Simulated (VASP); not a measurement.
Here is a VASP 6.6.1 calculation.

File INCAR:

```
ALGO = Fast
EDIFF = 1E-6
ENCUT = 450
GGA = PE
ISIF = 2
ISMEAR = 0
LASPH = T
LCHARG = F
LREAL = F
LWAVE = F
NBANDS = 18
NELM = 100
PREC = Accurate
SIGMA = 0.02
```

KPOINTS

```
k-points
0
Gamma
  6 6 6
```

POSCAR

```
CaO2
1.0
   -1.6401221511      1.6401221511      3.3575684600
    1.6401221511     -1.6401221511      3.3575684600
    1.6401221511      1.6401221511     -3.3575684600
Ca O
1 2
Direct
    0.5000000000      0.5000000000      0.0000000000
    0.1120490200      0.1120490200      0.0000000000
    0.8879509800      0.8879509800      0.0000000000
```

Potentials or basis: VASP PAW PBE potentials, release 64 (Ca_sv_GW, O_GW).

Command:

```bash
$ cat potpaw_PBE.64/Ca_sv_GW/POTCAR potpaw_PBE.64/O_GW/POTCAR > POTCAR
$ mpirun -np 1 vasp_std > vasp.out
```

Question: Predict the band gap on the k mesh.

Answer: 2.90 eV, indirect (least direct gap 3.08 eV).

Question: Estimate the largest force.

Answer: 0.038 eV/Å.

Forces on the atoms (eV/Å):
```
Ca   0.000  0.000  0.000
O    0.000  0.000  0.038
O    0.000  0.000 -0.038
```

Caveat: the k mesh is coarse (spacing up to 0.45 Å⁻¹), so the values aren't converged. A k mesh can miss the band edges.

Timing: the PBE single point behind this (3 atoms in its input) took 19 s on one MPI rank of Intel Xeon Platinum 8488C (Sapphire Rapids). The host was shared, so the time is rough.
